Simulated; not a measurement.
SrZrS3: field gradients at two levels of theory

Cell: a computed structure from the Materials Project (it need not be an observed phase).

```cif
data_structure
_symmetry_space_group_name_H-M 'P 1'
_symmetry_Int_Tables_number 1
_cell_length_a 7.1588
_cell_length_b 9.8048
_cell_length_c 6.7619
_cell_angle_alpha 90.000
_cell_angle_beta 90.000
_cell_angle_gamma 90.000
_cell_volume 474.62
loop_
_atom_site_label
_atom_site_type_symbol
_atom_site_fract_x
_atom_site_fract_y
_atom_site_fract_z
_atom_site_occupancy
Sr1 Sr 0.07998 0.25000 0.47501 1
Sr2 Sr 0.42002 0.75000 0.97501 1
Sr3 Sr 0.57998 0.25000 0.02499 1
Sr4 Sr 0.92002 0.75000 0.52499 1
Zr5 Zr 0.00000 0.00000 0.00000 1
Zr6 Zr 0.50000 0.00000 0.50000 1
Zr7 Zr 0.50000 0.50000 0.50000 1
Zr8 Zr 0.00000 0.50000 0.00000 1
S9 S 0.51980 0.75000 0.40193 1
S10 S 0.98020 0.25000 0.90193 1
S11 S 0.01980 0.75000 0.09807 1
S12 S 0.48020 0.25000 0.59807 1
S13 S 0.30308 0.05030 0.19227 1
S14 S 0.19692 0.94970 0.69227 1
S15 S 0.80308 0.44970 0.30773 1
S16 S 0.69692 0.55030 0.80773 1
S17 S 0.30308 0.44970 0.19227 1
S18 S 0.19692 0.55030 0.69227 1
S19 S 0.80308 0.05030 0.30773 1
S20 S 0.69692 0.94970 0.80773 1
```

Atom numbers follow the list; atoms alike are taken as one site, whose name carries the number of the first.

First run. Method: Kohn–Sham DFT, PBE, plane waves and PAW, scalar-relativistic, 420 eV cutoff, Γ-centred 4×3×4 k-points, Fermi–Dirac smearing 0.02 eV.

| site | atom | V_zz (10²¹ V/m²) | η |
| --- | --- | --- | --- |
| Sr | 1 | -2.95 | 0.05 |
| Zr | 5 | 2.01 | 0.47 |
| S9 | 9 | 1.60 | 0.55 |
| S13 | 13 | -2.48 | 0.49 |

Second run. The same atoms and settings, except that the functional is r2SCAN and the cutoff is 500 eV.

**Question.** What does the second run give?

**Answer.** 

```csv
site,atom,V_zz,η,change of V_zz
Sr,1,-3.04,0.08,-0.09
Zr,5,1.95,0.43,-0.06
S9,9,1.91,0.37,+0.31
S13,13,-2.49,0.71,-0.01
```

The largest change of V_zz is on S9, from 1.60 to 1.91. In per cent, |V_zz| changes by +3 on Sr, -3 on Zr, 0 to +20 on S (all sites that start above 0.5). Where |V_zz| stays above 0.1, η moves most on S13, from 0.49 to 0.71.

Without spin–orbit coupling (the program notes it for Sr and Zr) the gradients can shift by some per cent, and by up to a factor of two, as the program warns.

Cost: of two timed runs behind this (inputs of 20 atoms), the shorter needed 88 s of wall time and the longer 2.7 min, on one thread of Arm Neoverse V2. Launch command: `dft run input.yaml --threads 1 --pin off --max-ram 2560MiB --backend cpu --events-out ev --progress --plain --runs-dir out`. The hosts were shared, and the program was a development build.
